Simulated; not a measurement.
# Cs₂LiIrC₆N₆: Field gradients at the nuclei

The cell is a structure deposited in the COD whose atoms were relaxed with PBE, the cell held.

```
CELL_PARAMETERS angstrom
0.00000 5.36000 5.36000
5.36000 0.00000 5.36000
5.36000 5.36000 0.00000
ATOMIC_POSITIONS crystal
Cs 0.25000 0.25000 0.25000
Cs 0.75000 0.75000 0.75000
Li 0.50000 0.50000 0.50000
Ir 0.00000 0.00000 0.00000
C 0.18752 0.18752 0.81248
C 0.81248 0.81248 0.18752
C 0.81248 0.18752 0.18752
C 0.18752 0.81248 0.81248
C 0.18752 0.81248 0.18752
C 0.81248 0.18752 0.81248
N 0.29659 0.29659 0.70341
N 0.70341 0.70341 0.29659
N 0.70341 0.29659 0.29659
N 0.29659 0.70341 0.70341
N 0.29659 0.70341 0.29659
N 0.70341 0.29659 0.70341
```

Atom numbers follow the list; atoms alike are taken as one site, whose name carries the number of the first.

Computed with an electronic-structure code: DFT, PBE, plane waves and PAW, scalar-relativistic, 420 eV cutoff, Γ-centred 6×6×6 k-points, Fermi–Dirac smearing 0.05 eV.

C_Q = eQV_zz/h, which is 24.18 MHz for Q = 1 b and V_zz = 10²¹ V/m²; η = (V_xx − V_yy)/V_zz. Directions are in the Cartesian axes of the cell vectors above, for the atom listed; none is given where the gradient is under 0.02 or η is above 0.95.

| site | first atom | first shell | V_zz (10²¹ V/m²) | η | direction of V_zz (x, y, z) |
| --- | --- | --- | --- | --- | --- |
| Cs | 1 | 12 N at 3.82 Å, 12 C at 3.85 Å | 0.00 | – | – |
| Li | 3 | 6 N at 2.18 Å | 0.00 | – | – |
| Ir | 4 | 6 C at 2.01 Å | 0.00 | – | – |
| C | 5 | 1 N at 1.17 Å, 1 Ir at 2.01 Å, angle 180°; also 1 Li at 3.35 Å | -4.79 | 0.00 | 0.00 0.00 1.00 |
| N | 11 | 1 C at 1.17 Å, 1 Li at 2.18 Å, angle 180°; also 1 Ir at 3.18 Å | -7.61 | 0.00 | 0.00 0.00 1.00 |

An axis of threefold or higher order runs through C and N, so V_zz lies along it and η is zero. Cs, Li and Ir sit on a cubic site, where every gradient vanishes.

Without spin–orbit coupling the gradients at and beside Ir can be off by some per cent, at some sites by more. The database entry as given showed forces above 3 eV/Å or a pressure above 30 GPa, though relaxing it moves no atom far.

The run behind this (16 atoms in its input) took 46 s on one thread of Intel Xeon 6975P-C (Granite Rapids). Command: `dft run input.yaml --threads 1 --pin off --max-ram 2560MiB --backend cpu --events-out ev --progress --plain --runs-dir out`. The host was shared, so the time is rough. The program was a development build.
